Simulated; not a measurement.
Crystal: PdAu3.

```xyz
4
Lattice="4.0711 0.0000 0.0000 0.0000 4.0711 0.0000 0.0000 0.0000 4.0711" Properties=species:S:1:pos:R:3 pbc="T T T"
Au    2.0355    2.0355    0.0000
Au    2.0355    0.0000    2.0355
Au    0.0000    2.0355    2.0355
Pd    0.0000    0.0000    0.0000
```

The cell comes from a database or a generator and needn't be the stable form of this composition.

Program: an electronic-structure code. Alike in all runs: potentials or basis all-electron LAPW, scalar-relativistic; no spin polarisation; cell as given; k mesh 7 × 7 × 7; smearing fermi-dirac 0.05 eV.

Problem. Order these runs on this cell by their pressure, lowest first.
A. level LDA; cutoff (eV) 231; basis error allowed 0.002 eV/atom
B. level r2SCAN; cutoff (eV) 231; basis error allowed 0.002 eV/atom
C. level PBEsol; cutoff (eV) 249; basis error allowed 0.001 eV/atom

Solution. A (-10.0 GPa), C (-5.3 GPa), B (-0.4 GPa).

Not every run made on this cell is shown here.

Timing: 3 timed runs behind this (inputs of 4 atoms) took 26 to 44 s of wall time each, on 2 threads of Arm Neoverse V1 or Arm Neoverse V2. The hosts were shared, so the times are rough. The program was a development build.
